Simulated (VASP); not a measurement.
# TePt (R-3m) in VASP: notebook, part 5 of 7

VASP 6.6.1. The steps go on from the part before.

## Step 61: Equation of state, LDA, 23.33 Å³/atom

File INCAR:

```
PREC = Accurate ; ENCUT = 460
EDIFF = 1E-7 ; ISMEAR = 0
SIGMA = 0.01 ; LREAL = False
LASPH = True ; NELM = 100
ALGO = Normal ; ISIF = 2
LWAVE = False ; LCHARG = False
GGA = CA ; ADDGRID = False
```

File KPOINTS:

```
Automatic mesh
0
Gamma
  6 6 6
```

File POSCAR:

```
TePt
1.0
    2.0011868688      1.1553857774      6.7269885947
   -2.0011868688      1.1553857774      6.7269885947
    0.0000000000     -2.3107715549      6.7269885947
Pt Te
2 2
Direct
    0.1296666667      0.1296666667      0.1296666667
    0.8703333333      0.8703333333      0.8703333333
    0.4020000000      0.4020000000      0.4020000000
    0.5980000000      0.5980000000      0.5980000000
```

Command:

```bash
cat potpaw_LDA.64/Pt/POTCAR potpaw_LDA.64/Te/POTCAR > POTCAR
mpirun -np 1 vasp_std > vasp.out
```

It took 71 s on 1 thread of Intel Xeon 6975P-C (Granite Rapids), shared host; peak memory 0.28 GiB.

The run converged, but some of its settings lie outside the range that counts as converged, so its numbers aren't taken as properties of the crystal.

What came out:

- Free energy: -23.9253 eV
- Pressure: -6.1 GPa
- Largest force: 0.456 eV/Å
- Band gap on the k mesh: none (metal or under the smearing width)

## Step 62: Equation of state, LDA, 21.97 Å³/atom

File INCAR:

```
PREC = Low ; ENCUT = 460
EDIFF = 1E-7 ; ISMEAR = 0
SIGMA = 0.05 ; LREAL = False
LASPH = True ; NELM = 100
ALGO = Normal ; ISIF = 2
LWAVE = False ; LCHARG = False
GGA = CA ; ADDGRID = False
```

KPOINTS is that of step 61.

File POSCAR:

```
TePt
1.0
    1.9615489382      1.1325008075      6.5937457119
   -1.9615489382      1.1325008075      6.5937457119
    0.0000000000     -2.2650016150      6.5937457119
Pt Te
2 2
Direct
    0.1296666667      0.1296666667      0.1296666667
    0.8703333333      0.8703333333      0.8703333333
    0.4020000000      0.4020000000      0.4020000000
    0.5980000000      0.5980000000      0.5980000000
```

Command:

```bash
cat potpaw_LDA.64/Pt/POTCAR potpaw_LDA.64/Te/POTCAR > POTCAR
mpirun -np 1 vasp_std > vasp.out
```

Run time: 32 s. Hardware: 1 thread of Intel Xeon 6975P-C (Granite Rapids), shared host; peak memory 0.16 GiB.

The run converged, but some of its settings lie outside the range that counts as converged, so its numbers aren't taken as properties of the crystal.

What came out:

```yaml
Free_energy: -24.0102 eV
Pressure: 1.6 GPa
Largest_force: 0.267 eV/Å
Band_gap_on_the_k_mesh: none (metal or under the smearing width)
```

## Step 63: Equation of state, LDA, 23.33 Å³/atom

INCAR is that of step 62.

KPOINTS is that of step 62.

File POSCAR:

```
TePt
1.0
    2.0011868688      1.1553857774      6.7269885947
   -2.0011868688      1.1553857774      6.7269885947
    0.0000000000     -2.3107715549      6.7269885947
Pt Te
2 2
Direct
    0.1296666667      0.1296666667      0.1296666667
    0.8703333333      0.8703333333      0.8703333333
    0.4020000000      0.4020000000      0.4020000000
    0.5980000000      0.5980000000      0.5980000000
```

Potentials or basis: VASP PAW LDA potentials, release 64 (Pt, Te).

Command:

```bash
cat potpaw_LDA.64/Pt/POTCAR potpaw_LDA.64/Te/POTCAR > POTCAR
mpirun -np 1 vasp_std > vasp.out
```

Run time: 32 s. Hardware: 1 thread of Intel Xeon 6975P-C (Granite Rapids), shared host; peak memory 0.17 GiB.

The run converged, but some of its settings lie outside the range that counts as converged, so its numbers aren't taken as properties of the crystal.

Results:

```
Free energy            : -23.9280 eV
Pressure               : -6.0 GPa
Largest force          : 0.443 eV/Å
Band gap on the k mesh : none (metal or under the smearing width)
```

## Step 64: Equation of state, LDA, 21.97 Å³/atom

Changes to INCAR since step 63:

```diff
@@ -1,2 +1,2 @@
-PREC = Low ; ENCUT = 460
+PREC = Normal ; ENCUT = 460
 EDIFF = 1E-7 ; ISMEAR = 0
```

KPOINTS is that of step 63.

File POSCAR:

```
TePt
1.0
    1.9615489382      1.1325008075      6.5937457119
   -1.9615489382      1.1325008075      6.5937457119
    0.0000000000     -2.2650016150      6.5937457119
Pt Te
2 2
Direct
    0.1296666667      0.1296666667      0.1296666667
    0.8703333333      0.8703333333      0.8703333333
    0.4020000000      0.4020000000      0.4020000000
    0.5980000000      0.5980000000      0.5980000000
```

Command:

```bash
cat potpaw_LDA.64/Pt/POTCAR potpaw_LDA.64/Te/POTCAR > POTCAR
mpirun -np 1 vasp_std > vasp.out
```

Wall time 34 s (1 thread of Intel Xeon 6975P-C (Granite Rapids), shared host); peak memory 0.21 GiB.

The run converged, but some of its settings lie outside the range that counts as converged, so its numbers aren't taken as properties of the crystal.

Results:

* Free energy: -24.0098 eV
* Pressure: 1.6 GPa
* Largest force: 0.268 eV/Å
* Band gap on the k mesh: none (metal or under the smearing width)

## Step 65: Equation of state, LDA, 23.33 Å³/atom

INCAR is that of step 64.

KPOINTS is that of step 64.

File POSCAR:

```
TePt
1.0
    2.0011868688      1.1553857774      6.7269885947
   -2.0011868688      1.1553857774      6.7269885947
    0.0000000000     -2.3107715549      6.7269885947
Pt Te
2 2
Direct
    0.1296666667      0.1296666667      0.1296666667
    0.8703333333      0.8703333333      0.8703333333
    0.4020000000      0.4020000000      0.4020000000
    0.5980000000      0.5980000000      0.5980000000
```

Command:

```bash
cat potpaw_LDA.64/Pt/POTCAR potpaw_LDA.64/Te/POTCAR > POTCAR
mpirun -np 1 vasp_std > vasp.out
```

It took 32 s on 1 thread of Intel Xeon 6975P-C (Granite Rapids), shared host; peak memory 0.22 GiB.

The run converged, but some of its settings lie outside the range that counts as converged, so its numbers aren't taken as properties of the crystal.

Results:

- Free energy: -23.9275 eV
- Pressure: -6.0 GPa
- Largest force: 0.443 eV/Å
- Band gap on the k mesh: none (metal or under the smearing width)

## Step 66: Equation of state, LDA, 21.97 Å³/atom

File INCAR:

```
PREC = Accurate ; ENCUT = 460
EDIFF = 1E-7 ; ISMEAR = 0
SIGMA = 0.05 ; LREAL = Auto
LASPH = True ; NELM = 100
ALGO = Normal ; ISIF = 2
LWAVE = False ; LCHARG = False
GGA = CA ; ADDGRID = False
```

KPOINTS is that of step 65.

File POSCAR:

```
TePt
1.0
    1.9615489382      1.1325008075      6.5937457119
   -1.9615489382      1.1325008075      6.5937457119
    0.0000000000     -2.2650016150      6.5937457119
Pt Te
2 2
Direct
    0.1296666667      0.1296666667      0.1296666667
    0.8703333333      0.8703333333      0.8703333333
    0.4020000000      0.4020000000      0.4020000000
    0.5980000000      0.5980000000      0.5980000000
```

Potentials or basis: VASP PAW LDA potentials, release 64 (Pt, Te).

Command:

```bash
cat potpaw_LDA.64/Pt/POTCAR potpaw_LDA.64/Te/POTCAR > POTCAR
mpirun -np 1 vasp_std > vasp.out
```

It took 2.5 min on 1 thread of Intel Xeon 6975P-C (Granite Rapids), shared host; peak memory 0.29 GiB.

The run converged, but some of its settings lie outside the range that counts as converged, so its numbers aren't taken as properties of the crystal.

What came out:

```yaml
Free_energy: -24.0122 eV
Pressure: 1.6 GPa
Largest_force: 0.267 eV/Å
Band_gap_on_the_k_mesh: none (metal or under the smearing width)
```

## Step 67: Equation of state, LDA, 23.33 Å³/atom

INCAR is that of step 66.

KPOINTS is that of step 66.

File POSCAR:

```
TePt
1.0
    2.0011868688      1.1553857774      6.7269885947
   -2.0011868688      1.1553857774      6.7269885947
    0.0000000000     -2.3107715549      6.7269885947
Pt Te
2 2
Direct
    0.1296666667      0.1296666667      0.1296666667
    0.8703333333      0.8703333333      0.8703333333
    0.4020000000      0.4020000000      0.4020000000
    0.5980000000      0.5980000000      0.5980000000
```

Command:

```bash
cat potpaw_LDA.64/Pt/POTCAR potpaw_LDA.64/Te/POTCAR > POTCAR
mpirun -np 1 vasp_std > vasp.out
```

It took 3 min on 1 thread of Intel Xeon 6975P-C (Granite Rapids), shared host; peak memory 0.27 GiB.

The run converged, but some of its settings lie outside the range that counts as converged, so its numbers aren't taken as properties of the crystal.

Results:

| Quantity | Value |
| --- | --- |
| Free energy | -23.9299 eV |
| Pressure | -6.0 GPa |
| Largest force | 0.445 eV/Å |
| Band gap on the k mesh | none (metal or under the smearing width) |

## Step 68: Equation of state, LDA, 21.97 Å³/atom

File INCAR:

```
PREC = Accurate ; ENCUT = 460
EDIFF = 0.01 ; ISMEAR = 0
SIGMA = 0.05 ; LREAL = False
LASPH = True ; NELM = 100
ALGO = Normal ; ISIF = 2
LWAVE = False ; LCHARG = False
GGA = CA ; ADDGRID = False
```

KPOINTS is that of step 67.

File POSCAR:

```
TePt
1.0
    1.9615489382      1.1325008075      6.5937457119
   -1.9615489382      1.1325008075      6.5937457119
    0.0000000000     -2.2650016150      6.5937457119
Pt Te
2 2
Direct
    0.1296666667      0.1296666667      0.1296666667
    0.8703333333      0.8703333333      0.8703333333
    0.4020000000      0.4020000000      0.4020000000
    0.5980000000      0.5980000000      0.5980000000
```

Command:

```bash
cat potpaw_LDA.64/Pt/POTCAR potpaw_LDA.64/Te/POTCAR > POTCAR
mpirun -np 1 vasp_std > vasp.out
```

It took 43 s on 1 thread of Intel Xeon 6975P-C (Granite Rapids), shared host; peak memory 0.29 GiB.

The run converged, but some of its settings lie outside the range that counts as converged, so its numbers aren't taken as properties of the crystal.

What came out:

- Free energy: -24.0103 eV
- Pressure: 3.2 GPa
- Largest force: 0.277 eV/Å
- Band gap on the k mesh: none (metal or under the smearing width)

## Step 69: Equation of state, LDA, 23.33 Å³/atom

INCAR is that of step 68.

KPOINTS is that of step 68.

File POSCAR:

```
TePt
1.0
    2.0011868688      1.1553857774      6.7269885947
   -2.0011868688      1.1553857774      6.7269885947
    0.0000000000     -2.3107715549      6.7269885947
Pt Te
2 2
Direct
    0.1296666667      0.1296666667      0.1296666667
    0.8703333333      0.8703333333      0.8703333333
    0.4020000000      0.4020000000      0.4020000000
    0.5980000000      0.5980000000      0.5980000000
```

Potentials or basis: VASP PAW LDA potentials, release 64 (Pt, Te).

Command:

```bash
cat potpaw_LDA.64/Pt/POTCAR potpaw_LDA.64/Te/POTCAR > POTCAR
mpirun -np 1 vasp_std > vasp.out
```

Run time: 37 s. Hardware: 1 thread of Intel Xeon 6975P-C (Granite Rapids), shared host; peak memory 0.27 GiB.

These settings aren't checked as converged: the numbers below hold their error.

What came out:

```yaml
Free_energy: -23.9281 eV
Pressure: -4.5 GPa
Largest_force: 0.455 eV/Å
Band_gap_on_the_k_mesh: none (metal or under the smearing width)
```

## Step 70: Equation of state, LDA, 21.97 Å³/atom

Changes to INCAR since step 69:

```diff
@@ -1,3 +1,3 @@
 PREC = Accurate ; ENCUT = 460
-EDIFF = 0.01 ; ISMEAR = 0
+EDIFF = 0.001 ; ISMEAR = 0
 SIGMA = 0.05 ; LREAL = False
```

KPOINTS is that of step 69.

File POSCAR:

```
TePt
1.0
    1.9615489382      1.1325008075      6.5937457119
   -1.9615489382      1.1325008075      6.5937457119
    0.0000000000     -2.2650016150      6.5937457119
Pt Te
2 2
Direct
    0.1296666667      0.1296666667      0.1296666667
    0.8703333333      0.8703333333      0.8703333333
    0.4020000000      0.4020000000      0.4020000000
    0.5980000000      0.5980000000      0.5980000000
```

Command:

```bash
cat potpaw_LDA.64/Pt/POTCAR potpaw_LDA.64/Te/POTCAR > POTCAR
mpirun -np 1 vasp_std > vasp.out
```

Wall time 36 s (1 thread of Intel Xeon 6975P-C (Granite Rapids), shared host); peak memory 0.29 GiB.

The run converged, but some of its settings lie outside the range that counts as converged, so its numbers aren't taken as properties of the crystal.

Results:

```
Free energy            : -24.0098 eV
Pressure               : 1.6 GPa
Largest force          : 0.267 eV/Å
Band gap on the k mesh : none (metal or under the smearing width)
```

## Step 71: Equation of state, LDA, 23.33 Å³/atom

INCAR is that of step 70.

KPOINTS is that of step 70.

File POSCAR:

```
TePt
1.0
    2.0011868688      1.1553857774      6.7269885947
   -2.0011868688      1.1553857774      6.7269885947
    0.0000000000     -2.3107715549      6.7269885947
Pt Te
2 2
Direct
    0.1296666667      0.1296666667      0.1296666667
    0.8703333333      0.8703333333      0.8703333333
    0.4020000000      0.4020000000      0.4020000000
    0.5980000000      0.5980000000      0.5980000000
```

Command:

```bash
cat potpaw_LDA.64/Pt/POTCAR potpaw_LDA.64/Te/POTCAR > POTCAR
mpirun -np 1 vasp_std > vasp.out
```

Run time: 43 s. Hardware: 1 thread of Intel Xeon 6975P-C (Granite Rapids), shared host; peak memory 0.28 GiB.

The run converged, but some of its settings lie outside the range that counts as converged, so its numbers aren't taken as properties of the crystal.

What came out:

```
Free energy            : -23.9275 eV
Pressure               : -6.2 GPa
Largest force          : 0.445 eV/Å
Band gap on the k mesh : none (metal or under the smearing width)
```

## Step 72: Equation of state, LDA, 21.97 Å³/atom

Changes to INCAR since step 71:

```diff
@@ -1,3 +1,3 @@
 PREC = Accurate ; ENCUT = 460
-EDIFF = 0.001 ; ISMEAR = 0
+EDIFF = 1E-4 ; ISMEAR = 0
 SIGMA = 0.05 ; LREAL = False
```

KPOINTS is that of step 71.

File POSCAR:

```
TePt
1.0
    1.9615489382      1.1325008075      6.5937457119
   -1.9615489382      1.1325008075      6.5937457119
    0.0000000000     -2.2650016150      6.5937457119
Pt Te
2 2
Direct
    0.1296666667      0.1296666667      0.1296666667
    0.8703333333      0.8703333333      0.8703333333
    0.4020000000      0.4020000000      0.4020000000
    0.5980000000      0.5980000000      0.5980000000
```

Potentials or basis: VASP PAW LDA potentials, release 64 (Pt, Te).

Command:

```bash
cat potpaw_LDA.64/Pt/POTCAR potpaw_LDA.64/Te/POTCAR > POTCAR
mpirun -np 1 vasp_std > vasp.out
```

Run time: 46 s. Hardware: 1 thread of Intel Xeon 6975P-C (Granite Rapids), shared host; peak memory 0.29 GiB.

The run converged, but some of its settings lie outside the range that counts as converged, so its numbers aren't taken as properties of the crystal.

Results:

```
Free energy            : -24.0098 eV
Pressure               : 1.8 GPa
Largest force          : 0.268 eV/Å
Band gap on the k mesh : none (metal or under the smearing width)
```

## Step 73: Equation of state, LDA, 23.33 Å³/atom

INCAR is that of step 72.

KPOINTS is that of step 72.

File POSCAR:

```
TePt
1.0
    2.0011868688      1.1553857774      6.7269885947
   -2.0011868688      1.1553857774      6.7269885947
    0.0000000000     -2.3107715549      6.7269885947
Pt Te
2 2
Direct
    0.1296666667      0.1296666667      0.1296666667
    0.8703333333      0.8703333333      0.8703333333
    0.4020000000      0.4020000000      0.4020000000
    0.5980000000      0.5980000000      0.5980000000
```

Command:

```bash
cat potpaw_LDA.64/Pt/POTCAR potpaw_LDA.64/Te/POTCAR > POTCAR
mpirun -np 1 vasp_std > vasp.out
```

Run time: 47 s. Hardware: 1 thread of Intel Xeon 6975P-C (Granite Rapids), shared host; peak memory 0.28 GiB.

The run converged, but some of its settings lie outside the range that counts as converged, so its numbers aren't taken as properties of the crystal.

What came out:

```
Free energy            : -23.9275 eV
Pressure               : -5.9 GPa
Largest force          : 0.443 eV/Å
Band gap on the k mesh : none (metal or under the smearing width)
```

## Step 74: Equation of state, LDA, 21.97 Å³/atom

Changes to INCAR since step 73:

```diff
@@ -1,3 +1,3 @@
 PREC = Accurate ; ENCUT = 460
-EDIFF = 1E-4 ; ISMEAR = 0
+EDIFF = 1E-5 ; ISMEAR = 0
 SIGMA = 0.05 ; LREAL = False
```

KPOINTS is that of step 73.

File POSCAR:

```
TePt
1.0
    1.9615489382      1.1325008075      6.5937457119
   -1.9615489382      1.1325008075      6.5937457119
    0.0000000000     -2.2650016150      6.5937457119
Pt Te
2 2
Direct
    0.1296666667      0.1296666667      0.1296666667
    0.8703333333      0.8703333333      0.8703333333
    0.4020000000      0.4020000000      0.4020000000
    0.5980000000      0.5980000000      0.5980000000
```

Command:

```bash
cat potpaw_LDA.64/Pt/POTCAR potpaw_LDA.64/Te/POTCAR > POTCAR
mpirun -np 1 vasp_std > vasp.out
```

Wall time 59 s (1 thread of Intel Xeon 6975P-C (Granite Rapids), shared host); peak memory 0.29 GiB.

The run converged, but some of its settings lie outside the range that counts as converged, so its numbers aren't taken as properties of the crystal.

What came out:

- Free energy: -24.0098 eV
- Pressure: 1.7 GPa
- Largest force: 0.268 eV/Å
- Band gap on the k mesh: none (metal or under the smearing width)

## Step 75: Equation of state, LDA, 23.33 Å³/atom

INCAR is that of step 74.

KPOINTS is that of step 74.

File POSCAR:

```
TePt
1.0
    2.0011868688      1.1553857774      6.7269885947
   -2.0011868688      1.1553857774      6.7269885947
    0.0000000000     -2.3107715549      6.7269885947
Pt Te
2 2
Direct
    0.1296666667      0.1296666667      0.1296666667
    0.8703333333      0.8703333333      0.8703333333
    0.4020000000      0.4020000000      0.4020000000
    0.5980000000      0.5980000000      0.5980000000
```

Potentials or basis: VASP PAW LDA potentials, release 64 (Pt, Te).

Command:

```bash
cat potpaw_LDA.64/Pt/POTCAR potpaw_LDA.64/Te/POTCAR > POTCAR
mpirun -np 1 vasp_std > vasp.out
```

Wall time 58 s (1 thread of Intel Xeon 6975P-C (Granite Rapids), shared host); peak memory 0.28 GiB.

The run converged, but some of its settings lie outside the range that counts as converged, so its numbers aren't taken as properties of the crystal.

Results:

* Free energy: -23.9275 eV
* Pressure: -6.0 GPa
* Largest force: 0.443 eV/Å
* Band gap on the k mesh: none (metal or under the smearing width)

## Step 76: Equation of state, LDA, 21.97 Å³/atom

Changes to INCAR since step 75:

```diff
@@ -1,3 +1,3 @@
 PREC = Accurate ; ENCUT = 460
-EDIFF = 1E-5 ; ISMEAR = 0
+EDIFF = 1E-6 ; ISMEAR = 0
 SIGMA = 0.05 ; LREAL = False
```

KPOINTS is that of step 75.

File POSCAR:

```
TePt
1.0
    1.9615489382      1.1325008075      6.5937457119
   -1.9615489382      1.1325008075      6.5937457119
    0.0000000000     -2.2650016150      6.5937457119
Pt Te
2 2
Direct
    0.1296666667      0.1296666667      0.1296666667
    0.8703333333      0.8703333333      0.8703333333
    0.4020000000      0.4020000000      0.4020000000
    0.5980000000      0.5980000000      0.5980000000
```

Command:

```bash
cat potpaw_LDA.64/Pt/POTCAR potpaw_LDA.64/Te/POTCAR > POTCAR
mpirun -np 1 vasp_std > vasp.out
```

It took 60 s on 1 thread of Intel Xeon 6975P-C (Granite Rapids), shared host; peak memory 0.29 GiB.

The run converged, but some of its settings lie outside the range that counts as converged, so its numbers aren't taken as properties of the crystal.

Results:

```
Free energy            : -24.0098 eV
Pressure               : 1.7 GPa
Largest force          : 0.268 eV/Å
Band gap on the k mesh : none (metal or under the smearing width)
```

## Step 77: Equation of state, LDA, 23.33 Å³/atom

INCAR is that of step 76.

KPOINTS is that of step 76.

File POSCAR:

```
TePt
1.0
    2.0011868688      1.1553857774      6.7269885947
   -2.0011868688      1.1553857774      6.7269885947
    0.0000000000     -2.3107715549      6.7269885947
Pt Te
2 2
Direct
    0.1296666667      0.1296666667      0.1296666667
    0.8703333333      0.8703333333      0.8703333333
    0.4020000000      0.4020000000      0.4020000000
    0.5980000000      0.5980000000      0.5980000000
```

Command:

```bash
cat potpaw_LDA.64/Pt/POTCAR potpaw_LDA.64/Te/POTCAR > POTCAR
mpirun -np 1 vasp_std > vasp.out
```

It took 59 s on 1 thread of Intel Xeon 6975P-C (Granite Rapids), shared host; peak memory 0.28 GiB.

These settings aren't checked as converged: the numbers below hold their error.

What came out:

* Free energy: -23.9275 eV
* Pressure: -6.0 GPa
* Largest force: 0.443 eV/Å
* Band gap on the k mesh: none (metal or under the smearing width)

## Step 78: Equation of state, LDA, 21.97 Å³/atom

File INCAR:

```
PREC = Accurate ; ENCUT = 460
EDIFF = 1E-7 ; ISMEAR = 0
SIGMA = 0.05 ; LREAL = False
LASPH = True ; NELM = 100
ALGO = Normal ; ISIF = 2
LWAVE = False ; LCHARG = False
GGA = CA ; ADDGRID = True
```

KPOINTS is that of step 77.

File POSCAR:

```
TePt
1.0
    1.9615489382      1.1325008075      6.5937457119
   -1.9615489382      1.1325008075      6.5937457119
    0.0000000000     -2.2650016150      6.5937457119
Pt Te
2 2
Direct
    0.1296666667      0.1296666667      0.1296666667
    0.8703333333      0.8703333333      0.8703333333
    0.4020000000      0.4020000000      0.4020000000
    0.5980000000      0.5980000000      0.5980000000
```

Potentials or basis: VASP PAW LDA potentials, release 64 (Pt, Te).

Command:

```bash
cat potpaw_LDA.64/Pt/POTCAR potpaw_LDA.64/Te/POTCAR > POTCAR
mpirun -np 1 vasp_std > vasp.out
```

It took 87 s on 1 thread of Intel Xeon 6975P-C (Granite Rapids), shared host; peak memory 0.58 GiB.

These settings aren't checked as converged: the numbers below hold their error.

Results:

| Quantity | Value |
| --- | --- |
| Free energy | -24.0098 eV |
| Pressure | 1.6 GPa |
| Largest force | 0.268 eV/Å |
| Band gap on the k mesh | none (metal or under the smearing width) |

## Step 79: Equation of state, LDA, 23.33 Å³/atom

INCAR is that of step 78.

KPOINTS is that of step 78.

File POSCAR:

```
TePt
1.0
    2.0011868688      1.1553857774      6.7269885947
   -2.0011868688      1.1553857774      6.7269885947
    0.0000000000     -2.3107715549      6.7269885947
Pt Te
2 2
Direct
    0.1296666667      0.1296666667      0.1296666667
    0.8703333333      0.8703333333      0.8703333333
    0.4020000000      0.4020000000      0.4020000000
    0.5980000000      0.5980000000      0.5980000000
```

Command:

```bash
cat potpaw_LDA.64/Pt/POTCAR potpaw_LDA.64/Te/POTCAR > POTCAR
mpirun -np 1 vasp_std > vasp.out
```

It took 84 s on 1 thread of Intel Xeon 6975P-C (Granite Rapids), shared host; peak memory 0.58 GiB.

The run converged, but some of its settings lie outside the range that counts as converged, so its numbers aren't taken as properties of the crystal.

What came out:

| Quantity | Value |
| --- | --- |
| Free energy | -23.9275 eV |
| Pressure | -6.0 GPa |
| Largest force | 0.443 eV/Å |
| Band gap on the k mesh | none (metal or under the smearing width) |

(Continued in part 6 of 7.)
